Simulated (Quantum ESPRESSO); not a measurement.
Input of a Quantum ESPRESSO 7.5 run:

File pw.in:

```
&CONTROL
  calculation = 'relax'
  prefix = 'pwscf'
  outdir = './tmp'
  pseudo_dir = './pseudo'
  tprnfor = .true.
  disk_io = 'low'
  nstep = 40
  forc_conv_thr = 0.0004
  etot_conv_thr = 1d-05
/
&SYSTEM
  ibrav = 0
  nat = 4
  ntyp = 2
  ecutwfc = 84
  nbnd = 15
  input_dft = 'pw91'
  occupations = 'smearing'
  smearing = 'mp'
  degauss = 0.00999582
  vdw_corr = 'grimme-d2'
/
&ELECTRONS
  conv_thr = 8d-10
  electron_maxstep = 120
  mixing_beta = 0.5
/
&IONS
  ion_dynamics = 'bfgs'
/
ATOMIC_SPECIES
Li     6.9400 Li.upf
O     15.9990 O.upf
CELL_PARAMETERS angstrom
   2.5381210000    0.0000000000    0.0000000000
   0.0000000000    2.5381210000    0.0000000000
   0.0000000000    0.0000000000    5.0762420000
ATOMIC_POSITIONS crystal
Li     0.4857851200    0.4959634600    0.2536328000
Li     0.4869845000    0.5316814100    0.7560033100
O      0.0150364800    0.9908798700    0.9932732000
O      0.0121939100    0.9814752600    0.4970906900
K_POINTS automatic
7 7 4 0 0 0
```

Potentials or basis: PseudoDojo 0.4.1 SR PBE standard.

Launch:

```console
$ OMP_NUM_THREADS=1 pw.x -in pw.in > pw.out
```

(1) What does it give for the band gap on the k mesh?

(2) What does it give for the energy gained by relaxing?

## Answers

(1) none (metal or under the smearing width).

(2) 10.5 meV/atom.

Caveat: the k mesh is coarse; D2 keeps the scale fitted for PBE.

The PW91+D2 relaxation behind this (4 atoms in its input) needed 4.5 min (wall time) on one thread of Intel Xeon Platinum 8488C (Sapphire Rapids). The host was shared with other jobs, which can slow a run.
